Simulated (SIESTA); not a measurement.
The system is SiO2.

```
CELL_PARAMETERS angstrom
4.91497 0.00000 0.00000
-2.45748 4.25649 0.00000
0.00000 0.00000 5.43130
ATOMIC_POSITIONS crystal
Si 0.46891 0.00000 0.33333
Si 0.00000 0.46891 0.66667
Si 0.53109 0.53109 0.00000
O 0.85583 0.58661 0.88178
O 0.73078 0.14417 0.54844
O 0.41339 0.26922 0.21511
O 0.14417 0.73078 0.45156
O 0.58661 0.85583 0.11822
O 0.26922 0.41339 0.78489
```

The cell comes from a database or a generator and needn't be the stable form of this composition.

Base run:

* Program: SIESTA 5.4.2
* Functional: VV10
* Potentials or basis: PseudoDojo 0.4 standard (PBE files)
* Basis: DZP (energy shift 0.003 Ry)
* Grid cutoff: 800 Ry
* Energy shift: 0.003 Ry
* k mesh: 6 × 6 × 5
* Occupations: fermi-dirac, width 0.05 eV
* Spin: no spin polarisation

Its results: band gap on the k mesh 5.81 eV, indirect (least direct gap 6.12 eV); pressure 8.4 GPa; largest force 0.811 eV/Å.

After a change of settings the same cell gave: band gap on the k mesh 5.95 eV, indirect (least direct gap 6.26 eV); pressure 5.8 GPa; largest force 0.723 eV/Å. Which change was it?
A. functional from VV10 to vdW-DF-C09
B. functional from VV10 to vdW-DF2
C. functional from VV10 to vdW-DF
D. functional from VV10 to optB88-vdW

A.

Caveats: the potentials were made for another functional, which shifts forces and pressure; an odd mesh through Γ misses points on the zone boundary, where band edges often lie; the basis of atomic orbitals isn't converged, which shifts pressures, moduli and gaps; the non-local part is tabulated coarsely and may be off by about a percent (some runs).

Runs at the PBE level aren't shown here.

Cost: 6 timed runs behind this (inputs of 9 atoms) needed 2.8 to 3.4 min of wall time each (median 3.1 min), on one thread of Arm Neoverse V1. Among them: VV10 single point, 2.8 min; optB88-vdW single point, 3 min; vdW-DF-C09 single point, 3.1 min; vdW-DF single point, 3.1 min; vdW-DF2 single point, 3.4 min. Launch command of the longest: `siesta SiO2.fdf > SiO2.out 2>&1`. This isn't a like-for-like benchmark. The hosts were shared with other jobs, which can slow a run.
